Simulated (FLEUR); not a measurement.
AlP:

```
P Al
1.0
     0.00000    2.72550    2.72550
     2.72550    0.00000    2.72550
     2.72550    2.72550    0.00000
P Al
1 1
Cartesian
  4.0882 4.0882 4.0882
  0.0000 0.0000 0.0000
```

```yaml
Program: FLEUR MaX-R8.1 (later development tree)
Task: single point
Functional: PBE
Potentials_or_basis: all-electron
Basis: FLAPW
Kmax: 4.9 1/bohr
k_mesh: 8 × 8 × 8
Occupations: fermi-dirac, width 0.05 eV
Spin: no spin polarisation
Gmax: 15.2 1/bohr
Muffin-tin_radii: P 2.0, Al 2.0 bohr
lmax: P 8, Al 8
Local_orbitals_a_species: P 4, Al 4
Max_iterations: 60
Mixing_factor: 0.05
Mixer: Anderson
Mixer_history: 15
Density_convergence: 1e-05 me/bohr^3
```

On this cell: largest force zero by symmetry; band gap on the k mesh 1.57 eV, indirect (least direct gap 3.34 eV).

The same run follows on a disturbed copy (atoms moved at random, drawn with an rms of 0.05 Å):

```
P Al
1.0
     0.00000    2.72550    2.72550
     2.72550    0.00000    2.72550
     2.72550    2.72550    0.00000
P Al
1 1
Cartesian
  4.0325 4.0841 4.1323
  -0.0280 0.0065 -0.0133
```

What does the disturbed cell give?

The energy moves by +11.1 meV/atom; largest force 0.700 eV/Å; band gap on the k mesh 1.40 eV, indirect (least direct gap 3.18 eV).

Forces in eV/Å, atoms in the order of the input:
```
P    0.310  0.163 -0.606
Al  -0.310 -0.163  0.606
```

A k mesh can miss the band edges.

Time and hardware: of two timed runs behind this (PBE single point; inputs of 2 atoms), the shorter needed 2.1 min of wall time and the longer 25 min, on one thread of Arm Neoverse V1. Launch command: `inpgen -f crystal.txt -profile fastHighL; fleur_MPI`. The hosts were shared, so the times are rough.
